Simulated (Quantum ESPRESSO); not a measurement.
A calculation with Quantum ESPRESSO 7.5 of LaZn (native input, structure typed inline):

pw.in

```
&CONTROL
  calculation = 'scf'
  prefix = 'pwscf'
  outdir = './tmp'
  pseudo_dir = './pseudo'
  tprnfor = .true.
  tstress = .true.
  disk_io = 'low'
/
&SYSTEM
  ibrav = 0
  nat = 2
  ntyp = 2
  ecutwfc = 55
  ecutrho = 440
  nbnd = 23
  occupations = 'smearing'
  smearing = 'fd'
  degauss = 0.00367493
/
&ELECTRONS
  conv_thr = 4d-10
  electron_maxstep = 120
  mixing_beta = 0.5
/
ATOMIC_SPECIES
La   138.9055 La.paw.z_11.atompaw.wentzcovitch.v1.2.upf
Zn    65.3800 Zn_pbe_v1.uspp.F.UPF
CELL_PARAMETERS angstrom
   3.7500000000    0.0000000000    0.0000000000
   0.0000000000    3.7500000000    0.0000000000
   0.0000000000    0.0000000000    3.7500000000
ATOMIC_POSITIONS crystal
La     0.5000000000    0.5000000000    0.5000000000
Zn     0.0000000000    0.0000000000    0.0000000000
K_POINTS automatic
7 7 7 0 0 0
```

pp_density.in

```
&INPUTPP
  prefix = 'pwscf'
  outdir = './tmp'
  filplot = 'density.dat'
  plot_num = 0
/
&PLOT
  nfile = 1
  filepp(1) = 'density.dat'
  iflag = 3
  output_format = 6
  fileout = 'density.cube'
/
```

File pp_potential.in:

```
&INPUTPP
  prefix = 'pwscf'
  outdir = './tmp'
  filplot = 'potential.dat'
  plot_num = 11
/
&PLOT
  nfile = 1
  filepp(1) = 'potential.dat'
  iflag = 3
  output_format = 6
  fileout = 'potential.cube'
/
```

Potentials or basis: SSSP 1.3 efficiency PBE.

Command:

```sh
$ OMP_NUM_THREADS=1 pw.x -in pw.in > pw.out
$ OMP_NUM_THREADS=1 pp.x -in pp_density.in > pp_density.out
$ OMP_NUM_THREADS=1 pp.x -in pp_potential.in > pp_potential.out
```

Q: Write the same calculation in another form: ASE script, Cartesian positions.

A: As run:

File run.py:

```python
import numpy as np
from ase.calculators.espresso import Espresso, EspressoProfile
from ase.io import read

atoms = read('LaZn.xyz')

input_data = {
    'control': {'calculation': 'scf', 'prefix': 'pwscf', 'outdir': './tmp', 'tprnfor': True, 'tstress': True, 'disk_io': 'nowf'},
    'system': {'ecutwfc': 55.0, 'ecutrho': 440.0, 'nbnd': 23, 'occupations': 'smearing', 'smearing': 'fd', 'degauss': 0.00367493},
    'electrons': {'conv_thr': 4e-10, 'electron_maxstep': 120, 'mixing_beta': 0.5},
}
pseudopotentials = {'La': 'La.paw.z_11.atompaw.wentzcovitch.v1.2.upf', 'Zn': 'Zn_pbe_v1.uspp.F.UPF'}
profile = EspressoProfile(command='pw.x', pseudo_dir='pseudo')
dft = Espresso(profile=profile, input_data=input_data, pseudopotentials=pseudopotentials, kpts=(7, 7, 7), koffset=(0, 0, 0))
atoms.calc = dft

print(f'energy {atoms.get_potential_energy():.8f} eV')
print('forces (eV/A)')
print(np.round(atoms.get_forces(), 6))
print('stress (eV/A^3, Voigt)')
print(np.round(atoms.get_stress(), 8))
print(f'Fermi level {dft.get_fermi_level():.4f} eV')
```

Contents of LaZn.xyz:

```xyz
2
Lattice="3.7500000000 0.0000000000 0.0000000000 0.0000000000 3.7500000000 0.0000000000 0.0000000000 0.0000000000 3.7500000000" Properties=species:S:1:pos:R:3 pbc="T T T"
La     1.8750000000      1.8750000000      1.8750000000
Zn     0.0000000000      0.0000000000      0.0000000000
```

Potentials or basis: SSSP 1.3 efficiency PBE.

Launch:

```sh
$ OMP_NUM_THREADS=1 python run.py
```

Both were run:

|  | native input, structure typed inline | ASE script, Cartesian positions |
| --- | --- | --- |
| Pressure | 0.8 GPa | 0.8 GPa |
| Band gap on the k mesh | none (metal or under the smearing width) | none (metal or under the smearing width) |

Keys that steer only the numerical path or the files written may differ.

Of two timed runs behind this (PBE single point; inputs of 2 atoms), the shorter needed 50 s of wall time and the longer 52 s, on one thread of Arm Neoverse V2. The hosts were shared with other jobs.
